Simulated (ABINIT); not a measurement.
Runs of ABINIT 10.8.3 (patched build) on TiClO. The structure is orthorhombic, space group Pmmn (No. 59). The conventional cell has a = 3.380 Å, b = 3.790 Å, c = 8.030 Å, α = 90.00°, β = 90.00°, γ = 90.00°. Around Ti (site symmetry mm2) lie 2 O at 1.95 Å. Cl (site symmetry mm2) has 2 Ti at 2.32 Å as nearest neighbours. O (site symmetry mm2) has 2 Ti at 1.95 Å as nearest neighbours. 

```csv
level,potentials or basis,k mesh,mesh quality,gap on the mesh (eV),pressure (GPa),largest force (eV/Å)
LDA,JTH PAW LDA v2.0,5 × 4 × 2,coarse,none,-5.3,1.98
PBE,JTH PAW PBE v2.0,3 × 3 × 2,coarse,none,1.7,(c)
PBE,JTH PAW PBE v2.0,6 × 6 × 3,not flagged,none,2.2,(a)
LDA,JTH PAW LDA v2.0,6 × 6 × 3,not flagged,none,-5.3,1.91
PBEsol,JTH PAW PBE v2.0,5 × 4 × 2,coarse,none,-1.7,1.89
PBE,JTH PAW PBE v2.0,5 × 4 × 2,coarse,none,2.2,(b)
PBEsol,JTH PAW PBE v2.0,3 × 3 × 2,coarse,none,-2.2,1.96
LDA,JTH PAW LDA v2.0,3 × 3 × 2,coarse,none,-5.8,2.04
```

Alike in all rows: task single point; no spin polarisation; cell as given; cutoff (eV) 680; smearing fermi-dirac 0.05 eV.

Estimate the missing entries.

(a) 1.65; (b) 1.74; (c) 1.84.

Caveats: some runs use coarse meshes; the cell's inner coordinates are idealised or old, which leaves forces on the atoms; semilocal functionals often make such compounds metallic where correlation or magnetic order opens a gap, which also shifts bond lengths; the atomic spheres overlap; this functional lacks dispersion, which binds the layers, so the pressure and a relaxed spacing across them are unreliable (some runs); the PAW data sets were made with another functional, which shifts forces and pressure a little (some runs).

A gap of «none» marks a metal or a gap under the smearing width.

Wall time of the runs with 6 atoms in the input: PBEsol single point (2 runs), 87 s to 2.6 min each; LDA single point (3 runs), 54 s to 4.1 min each; PBE single point (3 runs), 64 s to 3.8 min each. They ran on one thread of Arm Neoverse V1. Launch command: `abinit run.abi > log 2>&1`. This isn't a like-for-like benchmark. The hosts were shared, so the times are rough.
